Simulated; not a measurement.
# Relaxation of MnPd

All numbers below come from DFT PBE, scalar-relativistic, plane waves, PAW. Run with 420 eV cutoff, 14×14×14 k-mesh, Gaussian smearing of 0.10 eV, collinear spin.

What was changed: uniaxial strain along c, with a, b and atoms relaxed: +2.0 %.

Input:

```yaml
crystal:
  lattice:
    - [3.107961579, 0.0, 0.0]
    - [0.0, 3.107961579, 0.0]
    - [0.0, 0.0, 3.1860510659]
  atoms:
    - { symbol: Mn, position: [0.0, 0.0, 0.0], spin: 4.37 }
    - { symbol: Pd, position: [0.5, 0.5, 0.5], spin: 0.41 }
basis:
  ecutwfc: 420
kpoints:
  mp_grid: { grid: [14, 14, 14] }
hamiltonian:
  xc: pbe
scf:
  occupations: { method: gaussian, width: 0.1 }
output:
  forces: true
  stress: true
  eigenvalues: true
  populations: true
magnetization:
  spin_polarized: true
relax:
  adjacent_minimum: "off"
  f_tol: 0.008
  max_steps: 40
  cell: { stress_tol: 0.05, fix: [c, angles] }
```

F is the free energy. Steps run on the plane waves of an earlier cell, but the last one, and at times one on the way, on a freshly chosen basis, so a repeated geometry can differ a little in energy. The held parts of the cell keep their stress, so P needn't end at zero.

Steps:

| step | F − F(1) (eV) | largest force component (eV/Å) | V (Å³/atom) | P (GPa) |
| --- | --- | --- | --- | --- |
| 1 | 0.0000 | 0.000 | 15.388 | -1.32 |
| 2 | -0.0016 | 0.000 | 15.188 | 0.36 |
| 3 | -0.0016 | 0.000 | 15.216 | 0.12 |
| 4 | -0.0015 | 0.000 | 15.216 | 0.12 |

Relaxed structure:

```yaml
crystal:
  lattice:
    - [3.09061, 0.00000, 0.00000]
    - [0.00000, 3.09061, 0.00000]
    - [0.00000, 0.00000, 3.18605]
  atoms:
    - { symbol: Mn, position: [0.00000, 0.00000, 0.00000] }
    - { symbol: Pd, position: [0.50000, 0.50000, 0.50000] }
```

Symmetry: P4/mmm, No. 123, tetragonal system. The conventional cell has a = 3.091 Å, b = 3.091 Å, c = 3.186 Å, α = 90.00°, β = 90.00°, γ = 90.00°. Around Mn (site symmetry 4/mmm) lie 8 Pd at 2.70 Å and 4 Mn at 3.09 Å. Pd (site symmetry 4/mmm) has 8 Mn at 2.70 Å and 4 Pd at 3.09 Å as nearest neighbours.

The run converged. The run took about 70 core-seconds.